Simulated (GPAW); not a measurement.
The system is TiRh.

```xyz
2
Lattice="3.1152 0.0000 0.0000 0.0000 3.1152 0.0000 0.0000 0.0000 3.1152" Properties=species:S:1:pos:R:3 pbc="T T T"
Rh    0.0000    0.0000    0.0000
Ti    1.5576    1.5576    1.5576
```

The cell comes from a database or a generator and needn't be the stable form of this composition.

Base run:

| Quantity | Value |
| --- | --- |
| Program | GPAW 26.7.0 |
| Functional | PBE |
| Potentials or basis | GPAW PAW data sets (gpaw-data 1.2.1) |
| Cutoff | 500 eV |
| Basis | pw |
| k mesh | 7 × 7 × 7 |
| Occupations | fermi-dirac, width 0.05 eV |
| Spin | no spin polarisation |

Its results: band gap on the k mesh none (metal or under the smearing width); pressure -0.4 GPa.

The run is repeated on the same cell with these changes: functional from PBE to r2SCAN. What comes out?

Band gap on the k mesh none (metal or under the smearing width); pressure -3.3 GPa.

Caveats: the cutoff is short for stress and forces, so pressures can be off by a GPa or more; the PAW data sets were made with another functional, which shifts forces and pressure a little (some runs).

Wall-clock times with 2 atoms in the input: PBE single point, 11 s on one thread of Arm Neoverse V1; r2SCAN single point, 53 s on one thread of Intel Xeon Platinum 8259CL (Skylake/Cascade Lake). This isn't a like-for-like benchmark. The hosts were shared, so the times are rough.
